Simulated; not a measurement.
Comparing deformations in LiAlO2

These are results of DFT LDA, scalar-relativistic, plane waves, PAW, not measurements. Cutoff 420 eV, Γ-centred 9×9×9 k-points, Gaussian smearing of 0.05 eV. No spin polarisation. Energies are free energies at this smearing, counted from the undisturbed cell; pressure is positive in compression.

The starting cell (relaxed at this level; it needn't be the usual structure):

```
Li Al O
1.0
     1.38618    0.80031    4.64849
    -1.38618    0.80031    4.64849
     0.00000   -1.60062    4.64849
Li Al O
1 1 2
Direct
  0.00000 0.00000 0.00000
  0.50000 0.50000 0.50000
  0.23936 0.23936 0.23936
  0.76064 0.76064 0.76064
```

The cell is strained by ε times a Voigt pattern (xx, yy, zz, yz, xz, xy; engineering shear) with fractional coordinates fixed. τ = (1/V0) dE/dε comes from the stress tensor. Of each scan, only the three points used here are listed.

| pattern | ε | τ (GPa) |
| --- | --- | --- |
| (1, 1, 0, 0, 0, 0) | -0.0150 | -18.00 |
| (1, 1, 0, 0, 0, 0) | 0.0000 | -0.01 |
| (1, 1, 0, 0, 0, 0) | 0.0150 | 16.20 |
| (0, 0, 1, 0, 0, 0) | -0.0150 | -5.82 |
| (0, 0, 1, 0, 0, 0) | 0.0000 | 0.02 |
| (0, 0, 1, 0, 0, 0) | 0.0150 | 5.63 |
| (0, 0, 0, 0, 0, 1) | -0.0050 | -0.87 |
| (0, 0, 0, 0, 0, 1) | 0.0000 | 0.00 |
| (0, 0, 0, 0, 0, 1) | 0.0050 | 0.87 |

Q: Which constants do the scans give, and which deformation costs least for the same size of strain tensor?

A: The slope dτ/dε at zero (parabola through three points) is pᵀCp: (1, 1, 0, 0, 0, 0) gives C11 + C22 + 2 C12 = 1140 GPa; (0, 0, 1, 0, 0, 0) gives C33 = 381 GPa; (0, 0, 0, 0, 0, 1) gives C66 = 175 GPa. The size of the strain tensor, ε:ε, is ε² times 2.0, 1.0, 0.5. Per unit of it the stiffnesses are 570, 381, 349 GPa, so (0, 0, 0, 0, 0, 1) is the softest of these: at ε:ε = (1 %)² the quadratic term costs 0.84 meV/atom against 1.38 for the stiffest. These are clamped-ion values.

Forces appear on the atoms along this scan, and letting them relax would lower the energy and soften the response.

Time and hardware: 31 of the runs behind this (LDA single point; inputs of 4 atoms) needed 2 to 8.1 s of wall time each (median 2.1 s), on one thread (processor not recorded). The program was a development build.
